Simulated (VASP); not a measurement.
GaN (a cell with a defect): single point with HSE06

The system is GaN (a cell with a defect).

```
Ga N
1.0
    -3.21772   -5.57326    5.24406
     6.43545    0.00000    5.24406
    -3.21773    5.57326    5.24406
Ga N
23 23
Direct
  0.66776 0.33817 0.99815
  0.99635 0.66819 0.33764
  0.66560 0.82178 0.50357
  0.00629 0.14503 0.87224
  0.20355 0.34388 0.47572
  0.50453 0.66551 0.83211
  0.82919 0.99234 0.16629
  0.33696 0.50373 0.15998
  0.33475 0.00141 0.66759
  0.16661 0.82825 0.99943
  0.49661 0.16647 0.32874
  0.66874 0.50363 0.33484
  0.50566 0.33565 0.67182
  0.83312 0.66428 0.99702
  0.49891 0.83239 0.16695
  0.80363 0.14140 0.47457
  0.99652 0.33764 0.16807
  0.33297 0.67095 0.49971
  0.66426 0.99847 0.83374
  0.16228 0.50147 0.83031
  0.16453 0.99750 0.33154
  0.99793 0.82792 0.66587
  0.33735 0.16632 0.99963
  0.62064 0.29442 0.45848
  0.45935 0.12574 0.79149
  0.79140 0.45837 0.12649
  0.45693 0.62540 0.29269
  0.79160 0.95833 0.62750
  0.95823 0.12676 0.29097
  0.29285 0.45897 0.62455
  0.62547 0.79335 0.96056
  0.12604 0.29251 0.96063
  0.12538 0.79361 0.45897
  0.96807 0.63500 0.80204
  0.29094 0.95941 0.12443
  0.79073 0.63154 0.44617
  0.61231 0.45709 0.80226
  0.95972 0.79249 0.12560
  0.62355 0.96106 0.29616
  0.12490 0.46127 0.28941
  0.45665 0.79386 0.62692
  0.78944 0.12566 0.95919
  0.29256 0.62544 0.95553
  0.28765 0.12497 0.45908
  0.12513 0.96246 0.78788
  0.45791 0.29277 0.12597
```

* Program: VASP 6.6.1
* Task: single point
* Functional: HSE06
* Potentials or basis: VASP PAW PBE potentials, release 64 (Ga_d, N)
* Cutoff: 400 eV
* k mesh: 1 × 1 × 1
* Occupations: gaussian, width 0.01 eV
* Spin: collinear spin, ferromagnetic start

```yaml
Largest_force: 0.817 eV/Å
Band_gap_on_the_k_mesh: 0.68 eV, direct
Net_moment: 1.00 μB per cell
Site_moments: Ga -0.00, +0.00, -0.01; N +0.00, +0.01, -0.00, +0.41, +0.06, +0.17, +0.03, +0.02 μB
Valence_electrons_inside_the_program's_atomic_spheres: Ga 11.81, 11.80, 11.83, 11.78, 11.79, 11.77, 11.76, 11.82; N 3.69, 3.70, 3.65, 3.68, 3.67
```

Forces in eV/Å, atoms in the order of the input:
```
Ga   0.286  0.074 -0.107
Ga   0.124  0.475 -0.308
Ga  -0.288 -0.288 -0.326
Ga  -0.326  0.305  0.108
Ga   0.031 -0.444  0.106
Ga  -0.211 -0.234 -0.116
Ga  -0.050  0.131 -0.092
Ga  -0.145  0.040  0.040
Ga  -0.084 -0.126  0.007
Ga  -0.014  0.140  0.225
Ga  -0.020 -0.132 -0.049
Ga   0.088 -0.019  0.480
Ga  -0.045 -0.033  0.270
Ga  -0.043  0.801  0.157
Ga  -0.082  0.033  0.123
Ga   0.106  0.040 -0.428
Ga   0.040  0.105  0.073
Ga   0.049 -0.147  0.106
Ga   0.050  0.048  0.001
Ga  -0.644 -0.409  0.245
Ga  -0.003 -0.023  0.046
Ga   0.664 -0.377  0.006
Ga  -0.060 -0.069  0.169
N   -0.256 -0.063 -0.083
N   -0.010  0.052 -0.095
N    0.033 -0.205 -0.072
N    0.122 -0.017 -0.162
N    0.011 -0.031  0.205
N   -0.039  0.059  0.050
N    0.126  0.183 -0.230
N   -0.034 -0.059 -0.012
N    0.062 -0.014 -0.274
N   -0.060  0.093  0.064
N    0.015  0.092  0.216
N    0.035  0.004 -0.056
N    0.250 -0.266  0.133
N   -0.052  0.349  0.171
N    0.176 -0.416 -0.156
N    0.243 -0.059  0.014
N   -0.204 -0.077  0.000
N    0.038  0.067 -0.013
N   -0.179 -0.188  0.080
N    0.257  0.240 -0.418
N    0.143  0.064  0.086
N   -0.040  0.129 -0.139
N   -0.060  0.169 -0.044
```

Levels at points of the mesh, in eV from the valence-band top:
Spin up:
```
           k point  band 205  band 206  band 207  band 208  band 209  band 210
(0.00, 0.00, 0.00)     -1.16     -1.03     -0.48      1.24      2.83      3.90
```
Spin down:
```csv
k point,band 203,band 204,band 205,band 206,band 207,band 208,band 209,band 210
"(0.00, 0.00, 0.00)",-1.27,-1.16,-0.84,0.00,0.68,1.25,2.85,3.90
```

Core levels (eV, on the scale of the bands):
```tsv
atom	levels
1 Ga	1s -10216.3, 2s -1249.7, 2p -1086.2, 3s -136.5, 3p -87.2
2 Ga	1s -10216.2, 2s -1249.6, 2p -1086.1, 3s -136.4, 3p -87.2
3 Ga	1s -10216.3, 2s -1249.7, 2p -1086.2, 3s -136.5, 3p -87.3
4 Ga	1s -10217.8, 2s -1251.2, 2p -1087.7, 3s -137.9, 3p -88.7
5 Ga	1s -10217.7, 2s -1251.2, 2p -1087.6, 3s -137.9, 3p -88.6
6 Ga	1s -10216.3, 2s -1249.7, 2p -1086.1, 3s -136.5, 3p -87.2
```

Run time: 70 min on 1 × NVIDIA H100 80GB with 1 thread of AMD EPYC 7R13 Processor (Zen 3), with other jobs on the host, peak memory 1.3 GiB.

Caveat: the cell is charged against a uniform background, so pressure and absolute levels hang on convention; the PAW data sets were made with another functional, which shifts forces and pressure a little.
